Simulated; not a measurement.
The system is HfS2.

```xyz
3
Lattice="3.6397 0.0000 0.0000 -1.8198 3.1520 0.0000 0.0000 0.0000 6.0556" Properties=species:S:1:pos:R:3 pbc="T T T"
Hf    0.0000    0.0000    0.0000
S     0.0000    2.1014    1.4294
S     1.8198    1.0507    4.6262
```

The cell is a database's computed one.

* Program: an electronic-structure code
* Task: relaxation of cell and atoms
* Functional: rPW86-PBE
* Potentials or basis: built-in PAW
* Cutoff: 420 eV (not typed: the program's choice for these potentials)
* k mesh: 8 × 8 × 5
* Occupations: fermi-dirac, width 0.05 eV
* Spin: no spin polarisation

At the start: volume 23.16 Å³/atom.

Task: Where does the relaxation end?

Result: It ends after 8 steps and the volume is 25.84 Å³/atom (+11.6 %); space group P-3m1 (No. 164, to 0.05 Å).

Step by step:
```tsv
step	energy change (eV)	largest force (eV/Å)	volume (Å³)
1	0.0000	0.4890	69.47
2	-0.0391	0.2312	76.15
3	-0.0577	0.0454	74.80
4	-0.0593	0.0247	75.36
5	-0.0603	0.0190	76.24
6	-0.0606	0.0132	77.19
7	-0.0606	0.0007	77.53
8	-0.0621	0.0012	77.53
```

Final structure:
```xyz
3
Lattice="3.7100 0.0000 0.0000 -1.8550 3.2129 0.0000 0.0000 0.0000 6.5047" Properties=species:S:1:pos:R:3 pbc="T T T"
Hf    0.0000    0.0000    0.0000
S     0.0000    2.1420    1.4428
S     1.8550    1.0710    5.0619
```

Caveat: the plane-wave basis is chosen anew once the cell has moved, so the energies of steps on either side of that aren't comparable; the PAW data sets come from PBE, with cores solved anew for the run's functional, which leaves a small shift of forces and pressure.

The rPW86-PBE cell relaxation behind this (3 atoms in its input) took 17 s of wall time on 2 threads of Arm Neoverse V1, with a peak memory of 0.4 GiB. Launch command: `dft run input.yaml --threads 2 --pin off --max-ram 5120MiB --backend cpu --events-out ev --progress --plain --runs-dir out`. The host was shared with other jobs. The program was a development build.
